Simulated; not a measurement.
**PtSe2: element swaps in one structure**

The structure type of PtSe2 is kept and its elements are changed: Se → Te; Se → S. Wanted are volume, gap and formation energy of each.

Computed with an electronic-structure code (DFT PBE, scalar-relativistic, plane waves, PAW, unless a step's input says otherwise).

4 further runs of the same task are left out: 1 that didn't finish, 3 set aside as unsound or not needed.

**The experiment to reproduce.**

“Transport properties of semimetallic transition metal dichalcogenides”, 2018, arxiv:1807.08227 reports, for a bulk crystal of Te2Pt: lattice constant a 4.0257 Å; lattice constant c 5.2235 Å.

How close the calculation comes is told below.

## Step 1: Starting point

The structure is trigonal, space group P-3m1 (No. 164). Conventional cell: a = 3.752 Å, b = 3.752 Å, c = 6.501 Å, α = 90.00°, β = 90.00°, γ = 120.00°. Pt (site symmetry -3m) is surrounded by 6 Se at 2.53 Å. Se (site symmetry 3m) has 3 Pt at 2.53 Å as nearest neighbours.

Structure file:

```cif
data_structure
_symmetry_space_group_name_H-M 'P-3m1'
_symmetry_Int_Tables_number 164
_cell_length_a 3.7516
_cell_length_b 3.7516
_cell_length_c 6.5013
_cell_angle_alpha 90.000
_cell_angle_beta 90.000
_cell_angle_gamma 120.000
_cell_volume 79.24
loop_
_atom_site_label
_atom_site_type_symbol
_atom_site_symmetry_multiplicity
_atom_site_Wyckoff_symbol
_atom_site_fract_x
_atom_site_fract_y
_atom_site_fract_z
_atom_site_occupancy
Pt1 Pt 1 a 0.00000 0.00000 0.00000 1
Se1 Se 2 d 0.66667 0.33333 0.79903 1
```

It goes back to an entry of the Materials Project.

It is the result of an earlier relaxation at this level (volume 26.41 Å³/atom; gap on the mesh: 0.88 eV).

## Step 2: Se → Te: the starting cell

Te2Pt starts from the relaxed positions of PtSe2, with all lengths scaled by 1.063, a guess from tabulated radii.

## Step 3: Quick check of gap, pressure and forces (Te2Pt)

The input, input.yaml:

```yaml
crystal:
  lattice:
    - [3.989273161, 0.0, 0.0]
    - [-1.9946365805, 3.4548119001, 0.0]
    - [0.0, 0.0, 6.9132837512]
  atoms:
    - { symbol: Pt, position: [0.0, 0.0, 0.0] }
    - { symbol: Te, position: [0.6666666667, 0.3333333333, 0.7990307773] }
    - { symbol: Te, position: [0.3333333333, 0.6666666667, 0.2009692227] }
basis:
  ecutwfc: 420
kpoints:
  mp_grid: { grid: [6, 6, 4] }
hamiltonian:
  xc: pbe
scf:
  occupations: { method: gaussian, width: 0.1 }
output:
  forces: true
  stress: true
  eigenvalues: true
```

Command:

```bash
dft run input.yaml --threads 1 --pin off --max-ram 2560MiB --backend cpu --events-out ev --progress --plain --runs-dir out
```

The program printed, shortened:

```text
[...]
SCF converged after 7 iterations
Free energy (F): -26484.012164 eV
[...]
E sigma→0 (E₀):  -26484.012163 eV
Entropy (-TS):   -0.000002 eV (-0.001 meV/atom)
Fermi energy:    9.646952 eV
[...]
--- Forces (eV/Å), atoms counted from 1 ---
  atom   1  Pt    -0.00000000    -0.00000000     0.00000000
  atom   2  Te    -0.00000000     0.00000000    -0.20395783
  atom   3  Te     0.00000000    -0.00000000     0.20395783
[...]
--- Stress (GPa, compression-positive) ---
        2.025378      -0.000000      -0.000000
       -0.000000       2.025378      -0.000000
       -0.000000      -0.000000       0.890218
  P = ⅓ Tr σ = 1.6470 GPa (16.470 kbar)
--- Band table (eV; the first three rows and the last of 24) ---
[...]
```

It took 3.2 s on 1 thread of Intel Xeon Platinum 8259CL at 2.50GHz (Skylake/Cascade Lake), shared host; peak memory 0.43 GiB.

The probe gives pressure 1.6 GPa, largest force 0.20 eV/Å, gap on this mesh 0.56 eV. The gap decides the next run's mesh: 12×12×6 points and a smearing of 0.02 eV.

## Step 4: The relaxation (Te2Pt)

input.yaml: that of step 3 with these lines changed.

```diff
@@ -12,3 +12,3 @@
 kpoints:
-  mp_grid: { grid: [6, 6, 4] }
+  mp_grid: { grid: [12, 12, 6] }
 hamiltonian:
@@ -16,3 +16,3 @@
 scf:
-  occupations: { method: gaussian, width: 0.1 }
+  occupations: { method: gaussian, width: 0.02 }
 output:
@@ -21 +21,6 @@
   eigenvalues: true
+relax:
+  adjacent_minimum: "off"
+  f_tol: 0.01
+  max_steps: 60
+  cell: { stress_tol: 0.1 }
```

Command:

```bash
dft run input.yaml --threads 1 --pin off --max-ram 2560MiB --backend cpu --events-out ev --progress --plain --runs-dir out
```

The program printed:

```text
Warning: RAYON_NUM_THREADS=1 ignored (pool sized by the plan → 1); use --threads N
Engine: dft, x86_64-unknown-linux-gnu
Pseudopotentials: kind: paw
Pseudopotential: Pt, paw, valence charge 18, recommended cutoff 420 eV (normal), Pt.paw
Pseudopotential: Te, paw, valence charge 16, recommended cutoff 420 eV (normal), Te.paw
Functional definition: PBE
  parameter kappa = 0.804
  parameter beta = 0.06672455060314922
  exchange = pbe_x(kappa = kappa, mu = beta*pi^2/3)
  correlation = pbe_c(beta = beta)
Crystal: 3 atoms, lattice volume = 95.280 Å³
Basis set: ecut = 420 eV, 1919 PW (Γ), exchange–correlation on 54×54×96 points (8 copies of the dense FFT grid, shifted against one another)
Bands: 30, of which v1, the nominal top of the filled ones, is band 25 counted from 1 (24 counted from 0)
Symmetry: 12 space group operations
Space group: P-3m1 (ITA 164), of the structure as read, at distance tolerance 4.6e-5 Å
k-points: 100 of 864
Non-local potential: Pt, projectors of the file, l = 0: 3, l = 1: 2, l = 2: 2, l = 3: 1
Non-local potential: Te, projectors of the file, l = 0: 2, l = 1: 2, l = 2: 2, l = 3: 2
PAW form: soft (Blöchl's): semilocal exchange-correlation on the pseudo side does not see the compensation charge
PAW one-centre angular grid: Pt, 590 points (default); XC on 64 Gauss nodes
PAW one-centre angular grid: Te, 590 points (default); XC on 64 Gauss nodes
Initial density: superposition of atomic densities (neutral atoms: chi_scale 0, normalization atom), corrected by the library's trained network
Initial wavefunctions: pseudopotential atomic-orbital guess
Functional: x = pbe(κ = 0.804, μ = 0.2195149727645171), c = pbe(β = 0.06672455060314922)
SCF iter   1: F=—  HF=-26484.022227 eV  |F-HF|=—  |Δ(HF+E_count)|=         —  Δρ=3.28e-3  dr2=1.06e-2  ethr=1.77e-3  ⟨swp⟩=7.1  Hψ=13528  notcnv=0
preconditioner: auto → Resta (q_TF=auto, 2.450 Å⁻¹)  ε∞=5.3  [insulator: Δε(μ)=0.232 eV  Ē_g=8.604 eV  σ=0.020 eV  W_gap=1.00  n_scr=22 (ndim 8)  ℏωp=17.8 eV  f_vac=0.196  D(μ)=0.00/eV (n_scr^D=0)  ε∞_Penn≈5.3]
SCF iter   2: F=—  HF=-26484.021198 eV  |F-HF|=—  |Δ(HF+E_count)|=   1.03e-3  Δρ=1.28e-3  dr2=3.74e-3  ethr=2.12e-5  ⟨swp⟩=2.0  Hψ=5287  notcnv=0  defer=100
SCF iter   3: F=—  HF=-26484.020909 eV  |F-HF|=—  |Δ(HF+E_count)|=   2.89e-4  Δρ=7.93e-4  dr2=1.03e-3  ethr=7.47e-6  ⟨swp⟩=2.0  Hψ=3288  notcnv=0  defer=100
SCF iter   4: F=—  HF=-26484.020871 eV  |F-HF|=—  |Δ(HF+E_count)|=   3.77e-5  Δρ=3.80e-4  dr2=2.42e-4  ethr=2.06e-6  ⟨swp⟩=2.0  Hψ=3191  notcnv=0  defer=100
SCF iter   5: F=—  HF=-26484.020876 eV  |F-HF|=—  |Δ(HF+E_count)|=   5.39e-6  Δρ=9.70e-5  dr2=1.51e-5  ethr=4.83e-7  ⟨swp⟩=2.0  Hψ=3823  notcnv=0  defer=100
SCF iter   6: F=—  HF=-26484.020899 eV  |F-HF|=—  |Δ(HF+E_count)|=   2.29e-5  Δρ=1.93e-5  dr2=1.29e-6  ethr=3.02e-8  ⟨swp⟩=2.0  Hψ=4000  notcnv=0  defer=100
SCF iter   7: F=-26484.020901 eV  HF=-26484.020901 eV  |F-HF|=1.86e-7  |Δ(HF+E_count)|=   1.50e-6  Δρ=5.51e-6  dr2=7.04e-8  ethr=2.00e-10  ⟨swp⟩=8.7  Hψ=14386  notcnv=0
SCF 1 converged in 7 iterations: F = -26484.020901 eV  dr2 = 7.04e-8
relax step   1: F+E_penalty+E_count = -26484.02090100 eV  Δ(F+E_penalty+E_count) = +0.000e0 eV  max|allowed force component| = 2.046e-1 eV/Å  Δτ_max = 0.0000 Å  P = +1.612 GPa  Ω = 95.280 Å³  (7 SCF iters, dr2 threshold 1.00e-7 eV, accepted)
Crystal: 3 atoms, lattice volume = 98.965 Å³
Basis set: ecut = 420 eV, 1955 PW (Γ), exchange–correlation on 54×54×96 points (8 copies of the dense FFT grid, shifted against one another)
Initial density: handed on by an earlier stage of this run
Initial wavefunctions: those handed on with the density
iter 1 solved again at ethr=3.34e-5 eV; its pass at ethr=3.10e-3 eV (dr2=1.67e-2 eV) is discarded
SCF iter   1: F=—  HF=-26484.002968 eV  |F-HF|=—  |Δ(HF+E_count)|=         —  Δρ=3.29e-3  dr2=1.73e-2  ethr=3.34e-5  ⟨swp⟩=2.2  Hψ=16087  notcnv=0
preconditioner: auto → Resta (q_TF=auto, 2.435 Å⁻¹)  ε∞=5.4  [insulator: Δε(μ)=0.091 eV  Ē_g=8.302 eV  σ=0.020 eV  W_gap=1.00  n_scr=22 (ndim 8)  ℏωp=17.5 eV  f_vac=0.200  D(μ)=0.00/eV (n_scr^D=0)  ε∞_Penn≈5.4]
SCF iter   2: F=—  HF=-26484.000871 eV  |F-HF|=—  |Δ(HF+E_count)|=   2.10e-3  Δρ=1.71e-3  dr2=2.81e-3  ethr=3.34e-5  ⟨swp⟩=2.1  Hψ=4345  notcnv=0
SCF iter   3: F=—  HF=-26484.000655 eV  |F-HF|=—  |Δ(HF+E_count)|=   2.16e-4  Δρ=8.84e-4  dr2=6.07e-4  ethr=5.62e-6  ⟨swp⟩=2.0  Hψ=3268  notcnv=0
SCF iter   4: F=—  HF=-26484.000741 eV  |F-HF|=—  |Δ(HF+E_count)|=   8.64e-5  Δρ=1.56e-4  dr2=3.49e-5  ethr=1.21e-6  ⟨swp⟩=2.0  Hψ=3950  notcnv=0
SCF iter   5: F=—  HF=-26484.000755 eV  |F-HF|=—  |Δ(HF+E_count)|=   1.32e-5  Δρ=4.06e-5  dr2=1.84e-6  ethr=6.99e-8  ⟨swp⟩=2.0  Hψ=4100  notcnv=0
SCF iter   6: F=-26484.000757 eV  HF=-26484.000757 eV  |F-HF|=3.53e-7  |Δ(HF+E_count)|=   2.43e-6  Δρ=1.40e-5  dr2=1.95e-7  ethr=6.00e-10  ⟨swp⟩=7.0  Hψ=13015  notcnv=0
SCF 2 converged in 6 iterations: F = -26484.000757 eV  dr2 = 1.95e-7
relax step   2: F+E_penalty+E_count = -26484.00075736 eV  Δ(F+E_penalty+E_count) = +2.014e-2 eV  max|allowed force component| = 4.797e-1 eV/Å  Δτ_max = 0.0300 Å  P = -2.510 GPa  Ω = 98.965 Å³  energy of the carried Pulay correction = -7.148e-4 eV  (6 SCF iters, dr2 threshold 3.00e-7 eV, rejected (line search))
Crystal: 3 atoms, lattice volume = 97.011 Å³
iter 1 solved again at ethr=9.90e-6 eV; its pass at ethr=3.10e-3 eV (dr2=4.95e-3 eV) is discarded
SCF iter   1: F=—  HF=-26484.032147 eV  |F-HF|=—  |Δ(HF+E_count)|=         —  Δρ=2.09e-3  dr2=5.06e-3  ethr=9.90e-6  ⟨swp⟩=2.1  Hψ=16950  notcnv=0
preconditioner: auto → Resta (q_TF=auto, 2.443 Å⁻¹)  ε∞=5.3  [insulator: Δε(μ)=0.183 eV  Ē_g=8.484 eV  σ=0.020 eV  W_gap=1.00  n_scr=22 (ndim 8)  ℏωp=17.7 eV  f_vac=0.203  D(μ)=0.00/eV (n_scr^D=0)  ε∞_Penn≈5.3]
SCF iter   2: F=—  HF=-26484.031525 eV  |F-HF|=—  |Δ(HF+E_count)|=   6.22e-4  Δρ=1.14e-3  dr2=9.75e-4  ethr=9.90e-6  ⟨swp⟩=2.0  Hψ=4205  notcnv=0
SCF iter   3: F=—  HF=-26484.031455 eV  |F-HF|=—  |Δ(HF+E_count)|=   7.05e-5  Δρ=5.97e-4  dr2=2.61e-4  ethr=1.95e-6  ⟨swp⟩=2.0  Hψ=3235  notcnv=0
SCF iter   4: F=—  HF=-26484.031463 eV  |F-HF|=—  |Δ(HF+E_count)|=   8.50e-6  Δρ=2.40e-4  dr2=4.94e-5  ethr=5.21e-7  ⟨swp⟩=1.1  Hψ=3015  notcnv=0
SCF iter   5: F=—  HF=-26484.031486 eV  |F-HF|=—  |Δ(HF+E_count)|=   2.23e-5  Δρ=4.45e-5  dr2=2.52e-6  ethr=9.88e-8  ⟨swp⟩=2.0  Hψ=4074  notcnv=0
SCF iter   6: F=—  HF=-26484.031485 eV  |F-HF|=—  |Δ(HF+E_count)|=   3.57e-7  Δρ=8.03e-6  dr2=9.63e-8  ethr=5.03e-9  ⟨swp⟩=2.0  Hψ=4077  notcnv=0
SCF iter   7: F=—  HF=-26484.031485 eV  |F-HF|=—  |Δ(HF+E_count)|=   9.16e-8  Δρ=2.11e-6  dr2=7.10e-9  ethr=1.93e-10  ⟨swp⟩=2.0  Hψ=5100  notcnv=0
SCF iter   8: F=—  HF=-26484.031485 eV  |F-HF|=—  |Δ(HF+E_count)|=   7.45e-9  Δρ=7.54e-7  dr2=1.19e-9  ethr=1.42e-11  ⟨swp⟩=2.0  Hψ=4100  notcnv=0
SCF iter   9: F=-26484.031485 eV  HF=-26484.031485 eV  |F-HF|=1.16e-10  |Δ(HF+E_count)|=  8.04e-10  Δρ=2.38e-7  dr2=8.67e-11  ethr=1.00e-12  ⟨swp⟩=3.9  Hψ=11527  notcnv=0
SCF 3 converged in 9 iterations: F = -26484.031485 eV  dr2 = 8.67e-11
relax step   3: F+E_penalty+E_count = -26484.03148546 eV  Δ(F+E_penalty+E_count) = -1.058e-2 eV  max|allowed force component| = 2.260e-2 eV/Å  Δτ_max = 0.0013 Å  P = +0.097 GPa  Ω = 97.011 Å³  energy of the carried Pulay correction = -3.391e-4 eV  (9 SCF iters, accepted)
[... from here on, the SCF cycles and remarks between the steps are left out ...]
relax step   4: F+E_penalty+E_count = -26484.03161885 eV  Δ(F+E_penalty+E_count) = -1.334e-4 eV  max|allowed force component| = 4.128e-3 eV/Å  Δτ_max = 0.0035 Å  P = -0.003 GPa  Ω = 96.914 Å³  energy of the carried Pulay correction = -3.203e-4 eV  (5 SCF iters, dr2 threshold 3.54e-8 eV, accepted)
relax step   5: F+E_penalty+E_count = -26484.03179040 eV  Δ(F+E_penalty+E_count) = -1.716e-4 eV  max|allowed force component| = 9.434e-3 eV/Å  Δτ_max = 0.0061 Å  P = -0.082 GPa  Ω = 96.604 Å³  energy of the carried Pulay correction = -2.599e-4 eV  (8 SCF iters, accepted)
relax step   6: F+E_penalty+E_count = -26484.03226634 eV  Δ(F+E_penalty+E_count) = -4.759e-4 eV  max|allowed force component| = 2.793e-2 eV/Å  Δτ_max = 0.0179 Å  P = -0.181 GPa  Ω = 95.542 Å³  energy of the carried Pulay correction = -5.162e-5 eV  (9 SCF iters, accepted)
relax step   7: F+E_penalty+E_count = -26484.03692135 eV  Δ(F+E_penalty+E_count) = -4.655e-3 eV  max|allowed force component| = 9.413e-3 eV/Å  Δτ_max = 0.0675 Å  P = -0.224 GPa  Ω = 91.270 Å³  energy of the carried Pulay correction = +8.100e-4 eV  (7 SCF iters, dr2 threshold 8.24e-8 eV, accepted)
relax step   8: F+E_penalty+E_count = -26484.04857717 eV  Δ(F+E_penalty+E_count) = -1.166e-2 eV  max|allowed force component| = 1.047e-1 eV/Å  Δτ_max = 0.0702 Å  P = +0.195 GPa  Ω = 86.723 Å³  energy of the carried Pulay correction = +1.772e-3 eV  (7 SCF iters, dr2 threshold 2.50e-7 eV, accepted)
relax step   9: F+E_penalty+E_count = -26484.07138961 eV  Δ(F+E_penalty+E_count) = -2.281e-2 eV  max|allowed force component| = 2.176e-1 eV/Å  Δτ_max = 0.0784 Å  P = +0.917 GPa  Ω = 82.066 Å³  energy of the carried Pulay correction = +2.808e-3 eV  (6 SCF iters, dr2 threshold 3.00e-7 eV, accepted)
relax step  10: F+E_penalty+E_count = -26484.08353931 eV  Δ(F+E_penalty+E_count) = -1.215e-2 eV  max|allowed force component| = 3.172e-1 eV/Å  Δτ_max = 0.0740 Å  P = +1.919 GPa  Ω = 77.880 Å³  energy of the carried Pulay correction = +3.787e-3 eV  (6 SCF iters, dr2 threshold 3.00e-7 eV, accepted)
relax step  11: F+E_penalty+E_count = -26484.09589228 eV  Δ(F+E_penalty+E_count) = -1.235e-2 eV  max|allowed force component| = 5.357e-2 eV/Å  Δτ_max = 0.0582 Å  P = -0.229 GPa  Ω = 77.753 Å³  energy of the carried Pulay correction = +3.818e-3 eV  (6 SCF iters, dr2 threshold 3.00e-7 eV, accepted)
relax step  12: F+E_penalty+E_count = -26484.09624622 eV  Δ(F+E_penalty+E_count) = -3.539e-4 eV  max|allowed force component| = 7.855e-4 eV/Å  Δτ_max = 0.0112 Å  P = -0.021 GPa  Ω = 77.897 Å³  energy of the carried Pulay correction = +3.783e-3 eV  (4 SCF iters, dr2 threshold 1.79e-7 eV, accepted)
Basis set: ecut = 420 eV, 1553 PW (Γ), exchange–correlation on 60×60×72 points (8 copies of the dense FFT grid, shifted against one another)
Initial wavefunctions: pseudopotential atomic-orbital guess (no wavefunctions were taken with the density)
iter 1 solved again at ethr=1.45e-7 eV; its pass at ethr=3.10e-3 eV (dr2=7.27e-5 eV) is discarded
SCF iter   1: F=—  HF=-26484.094151 eV  |F-HF|=—  |Δ(HF+E_count)|=         —  Δρ=2.91e-4  dr2=6.13e-6  ethr=1.45e-7  ⟨swp⟩=3.9  Hψ=20985  notcnv=0
preconditioner: auto → LDOS  [metal: Δε(μ)=0.012 eV  Ē_g=8.706 eV  σ=0.020 eV  W_gap=0.34  n_scr=22 (ndim 8)  ℏωp=19.7 eV  f_vac=0.020  D(μ)=1.99/eV (n_scr^D=20)  β→1.0]
SCF iter   2: F=—  HF=-26484.094442 eV  |F-HF|=—  |Δ(HF+E_count)|=   2.90e-4  Δρ=4.17e-5  dr2=6.35e-7  ethr=1.23e-8  ⟨swp⟩=2.0  Hψ=5497  notcnv=0
SCF iter   3: F=—  HF=-26484.094441 eV  |F-HF|=—  |Δ(HF+E_count)|=   9.43e-7  Δρ=9.71e-6  dr2=5.77e-8  ethr=1.27e-9  ⟨swp⟩=2.0  Hψ=5499  notcnv=0
SCF iter   4: F=—  HF=-26484.094441 eV  |F-HF|=—  |Δ(HF+E_count)|=   4.43e-8  Δρ=1.33e-6  dr2=6.81e-10  ethr=1.15e-10  ⟨swp⟩=2.0  Hψ=5395  notcnv=0
SCF iter   5: F=-26484.094441 eV  HF=-26484.094441 eV  |F-HF|=3.64e-11  |Δ(HF+E_count)|=   2.02e-9  Δρ=3.83e-7  dr2=1.15e-10  ethr=1.00e-12  ⟨swp⟩=6.0  Hψ=12834  notcnv=0
SCF 13 converged in 5 iterations: F = -26484.094441 eV  dr2 = 1.15e-10
relax step  13: F+E_penalty+E_count = -26484.09444098 eV  Δ(F+E_penalty+E_count) = +1.805e-3 eV  max|allowed force component| = 9.280e-4 eV/Å  Δτ_max = 0.0000 Å  P = -0.031 GPa  Ω = 77.897 Å³  stress off target by 4.50e-2 GPa  SCF on the basis re-selected at this cell (its energy is not comparable with the rows above)  (5 SCF iters)
basis re-selected at this cell: Δ(F+E_penalty+E_count) = +1.805e-3 eV, ΔP = -0.010 GPa vs the last step (what re-selecting the basis moved, of the pressure what is left beyond the Pulay correction that the steps carried, after the strain that the cell walked since its last selection, with what the two solves' SCF thresholds leave and, on support functions, any second-order correction that the steps lacked; it is no measure of the basis error at this ecutwfc). The dense FFT grid was sized anew with the basis: this SCF ran on 30×30×36 points, the steps before it on 27×27×48, so part of this shift can come from that change (see relax.cell in the input reference). This SCF's stress stands 4.50e-2 GPa from its target on what of the cell is left free (relax.cell.stress_tol is 1.00e-1 GPa) and its largest allowed force component is 9.28e-4 eV/Å (relax.f_tol is 1.00e-2 eV/Å): within both
SCF converged after 5 iterations
Free energy (F): -26484.094441 eV
Harris-Foulkes:  -26484.094441 eV  (|F-HF|=3.64e-11)
Internal energy: -26484.094043 eV  (E = F + TS)
E sigma→0 (E₀):  -26484.094242 eV
Entropy (-TS):   -0.000398 eV (-0.133 meV/atom)
Fermi energy:    12.662053 eV
--- Per-component energies (eV) ---
  E_band       = -747.287272
  E_kinetic    = 998.907694
  E_local      = -4726.951511  (includes V_loc(G=0)·N_el)
  E_nonlocal   = -421.545388
  E_hartree    = 2481.572943
  E_xc         = -510.700346
  E_vxc        = -511.602511  (∫ρ·V_xc dr)
  E_paw        = -18779.080722  (= ΣΔE_a)
  E_vpaw       = -1049.241119  (= ΣTr[D̂ρ^β])
  E_aug_tail   = -0.000144  (compensation charges beyond the density's cutoff)
  E_ewald      = -5526.296569
  E_smearing   = -0.000398  (= −TS)
  E_closure    = 0.000000  (closes the sum)
  Σ components = -26484.094441   (vs F -26484.094441, Δ=0.00e0)
--- Forces (eV/Å), atoms counted from 1 ---
  atom   1  Pt     0.00000000     0.00000000     0.00000000
  atom   2  Te    -0.00000000    -0.00000000     0.00092801
  atom   3  Te     0.00000000     0.00000000    -0.00092801
  max |Σ_I F_I| component: 2.89e-19 eV/Å
--- Stress (GPa, compression-positive) ---
       -0.044975      -0.000000      -0.000000
       -0.000000      -0.044975       0.000000
       -0.000000       0.000000      -0.002817
  P = ⅓ Tr σ = -0.0309 GPa (-0.309 kbar)
--- Band table (eV; the first three rows and the last of 100) ---
  k-point 0: bands = ["-86.3621", "-40.6151", "-40.6151", "-40.5242", "-24.8129", "-24.8129", "-24.8037", "-24.8019", "-24.8019", "-24.8015", "-24.8012", "-24.8012", "-24.7947", "-24.7947", "-0.9620", "2.0319", "6.2980", "7.2012", "7.2012", "9.0726", "9.0726", "10.0964", "12.1711", "12.1711", "13.7286", "13.7286", "13.9393", "15.5717", "16.5946", "18.6032"]
  k-point 1: bands = ["-86.3621", "-40.6150", "-40.6150", "-40.5242", "-24.8121", "-24.8121", "-24.8036", "-24.8028", "-24.8028", "-24.8016", "-24.8008", "-24.8008", "-24.7949", "-24.7949", "-0.8498", "1.6964", "6.7478", "7.2188", "7.2188", "9.0657", "9.0657", "10.1248", "11.9983", "11.9983", "13.2375", "13.9859", "13.9859", "15.7806", "17.1059", "18.4294"]
  k-point 2: bands = ["-86.3621", "-40.6150", "-40.6150", "-40.5242", "-24.8102", "-24.8102", "-24.8045", "-24.8045", "-24.8033", "-24.8018", "-24.8008", "-24.8008", "-24.7953", "-24.7953", "-0.5404", "1.0275", "7.2546", "7.2546", "7.6786", "9.0529", "9.0529", "10.2359", "11.7270", "11.7270", "11.9845", "14.4691", "14.4691", "16.3464", "17.8398", "18.0370"]
  k-point 99: bands = ["-86.3621", "-40.6169", "-40.6169", "-40.5240", "-24.8086", "-24.8086", "-24.8061", "-24.8045", "-24.8006", "-24.8005", "-24.8005", "-24.7976", "-24.7961", "-24.7961", "1.1426", "1.1426", "6.9277", "6.9733", "6.9733", "8.7587", "8.7587", "8.8945", "9.3202", "10.1181", "10.1181", "14.8461", "14.8461", "18.1539", "19.1551", "19.1551"]
--- Relaxed structure (12 steps of the walk, 11 accepted, 1 SCFs on fresh bases) ---
  F+E_penalty+E_count = -26484.09444098 eV   max|allowed force component| = 9.280e-4 eV/Å   (the final SCF, on the basis selected at the relaxed cell)
  cell:  # Å, volume = 77.8967 Å³
    - [4.090188464981184, -4.845314056115629e-32, -8.724803506028825e-17]
    - [-2.045094232490592, 3.542207116939783, 4.362401753014419e-17]
    - [-1.5119807512801534e-16, 1.2350417601125746e-31, 5.376529543317763]
  atoms:
    - { symbol: Pt, position: [-3.789905659347699e-33, -3.348852006083922e-34, 4.913969872177706e-19] }
    - { symbol: Te, position: [0.6666666666666666, 0.33333333333333326, 0.746509265030688] }
    - { symbol: Te, position: [0.33333333333333326, 0.6666666666666665, 0.253490734969312] }
```

Run time: 2.6 min. Hardware: 1 thread of Intel Xeon Platinum 8259CL at 2.50GHz (Skylake/Cascade Lake), shared host; peak memory 0.6 GiB.

The steps of the relaxation:

```csv
step,energy from step 1 (eV/cell),largest force component (eV/Å),pressure (GPa),volume (Å³)
1,0.0000,0.2046,1.61,95.28
2,0.0201,0.4797,-2.51,98.97
3,-0.0106,0.0226,0.10,97.01
4,-0.0107,0.0041,0.00,96.91
5,-0.0109,0.0094,-0.08,96.60
6,-0.0114,0.0279,-0.18,95.54
7,-0.0160,0.0094,-0.22,91.27
8,-0.0277,0.1047,0.19,86.72
9,-0.0505,0.2176,0.92,82.07
10,-0.0626,0.3172,1.92,77.88
11,-0.0750,0.0536,-0.23,77.75
12,-0.0753,0.0008,-0.02,77.90
13,-0.0735,0.0009,-0.03,77.90
```

Step 1 is the start. Step 13 repeats the geometry before it on a plane-wave basis chosen anew for that cell, so its energy need not be comparable with the rows above. Step 2 was tried and not accepted.

|  | before | after | change |
| --- | --- | --- | --- |
| a (Å) | 3.989 | 4.090 | +2.5 % |
| b (Å) | 3.989 | 4.090 | +2.5 % |
| c (Å) | 6.913 | 5.377 | -22.2 % |
| volume (Å³/atom) | 31.76 | 25.97 | -18.2 % |
| shortest distance (Å) | 2.690 | 2.727 | +1.4 % |
| space group (0.01 Å) | P-3m1 | P-3m1 | same |

The run keeps the 12 symmetry operations of the start, so it could not have lowered the symmetry.

(Part 1 of 4 ends here.)
